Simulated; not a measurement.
An input (plane waves, PAW) for LiAg that has something wrong with it:

```yaml
crystal:
  lattice:
    - [3.1694690294, 0.0, 0.0]
    - [0.0, 3.1694690294, 0.0]
    - [0.0, 0.0, 3.1694690294]
  atoms:
    - { symbol: Li, position: [0.0, 0.0, 0.0] }
    - { symbol: Ag, position: [0.5, 0.5, 0.5] }
basis:
  ecutwfc: 420
  ecutrho_ratio: 4
kpoints:
  mp_grid: { grid: [1, 1, 1] }
hamiltonian:
  xc: pbe
scf:
  occupations: { method: gaussian, width: 0.05 }
  max_iter: 80
output:
  forces: true
  stress: true
```

Launched as:
```sh
dft run input.yaml --threads 2 --pin off --max-ram 2662MiB --backend cpu --events-out ev --progress --plain --runs-dir out
```

Question: What is wrong with it?

Answer: One k-point for a small cell. Against the sound input: kpoints.mp_grid.grid: [10, 10, 10] → [1, 1, 1] (the cap on iterations is only a precaution).

What the program printed:

```
SCF iter   1: F=—  HF=-7802.196074 eV  |F-HF|=—  |Δ(HF+E_count)|=         —  Δρ=3.53e-2  dr2=3.74e-1
SCF iter   2: F=—  HF=-7802.092738 eV  |F-HF|=—  |Δ(HF+E_count)|=   1.03e-1  Δρ=2.08e-2  dr2=5.71e-2
SCF iter   3: F=—  HF=-7802.077198 eV  |F-HF|=—  |Δ(HF+E_count)|=   1.55e-2  Δρ=8.00e-3  dr2=1.02e-2
SCF iter   4: F=—  HF=-7802.075236 eV  |F-HF|=—  |Δ(HF+E_count)|=   1.96e-3  Δρ=3.10e-3  dr2=1.53e-3
SCF iter   5: F=—  HF=-7802.074939 eV  |F-HF|=—  |Δ(HF+E_count)|=   2.97e-4  Δρ=5.88e-4  dr2=4.95e-5
SCF iter   6: F=—  HF=-7802.074903 eV  |F-HF|=—  |Δ(HF+E_count)|=   3.54e-5  Δρ=5.58e-5  dr2=4.43e-7
SCF iter   7: F=-7802.074903 eV  HF=-7802.074903 eV  |F-HF|=6.25e-10  |Δ(HF+E_count)|=   3.48e-8  Δρ=3.46e-6  dr2=1.89e-9
```

```
SCF 1 converged in 7 iterations: F = -7802.074903 eV  dr2 = 1.89e-9
SCF converged after 7 iterations
Free energy (F): -7802.074903 eV
E sigma→0 (E₀):  -7802.074903 eV
Fermi energy:    12.155789 eV
--- Forces (eV/Å), atoms counted from 1 ---
  atom   1  Li     0.00000000     0.00000000     0.00000000
  atom   2  Ag     0.00000000     0.00000000     0.00000000
--- Stress (GPa, compression-positive) ---
      -13.008754       0.000000       0.000000
        0.000000     -13.008754       0.000000
        0.000000       0.000000     -13.008754
  P = ⅓ Tr σ = -13.0088 GPa (-130.088 kbar)
```

The run converged all the same; its pressure of -13 GPa shows the fault against the sound run's. Its energy lies -3189 meV/atom from the sound one. Run time: 0.32 s on 2 threads of Arm Neoverse V1 (shared host), peak memory 0.25 GiB. The run before the change (PBE, 420 eV, 10×10×10 mesh) gave:

| run | P (GPa) | gap on the mesh (eV) | cell moment (μB) | largest force component (eV/Å) |
| --- | --- | --- | --- | --- |
| sound | 0.0 | metal | – | 0.000 |
| spoiled | -13.0 | 9.88 | – | 0.000 |

The chain of runs began from a cell as deposited in COD, expanded in volume.
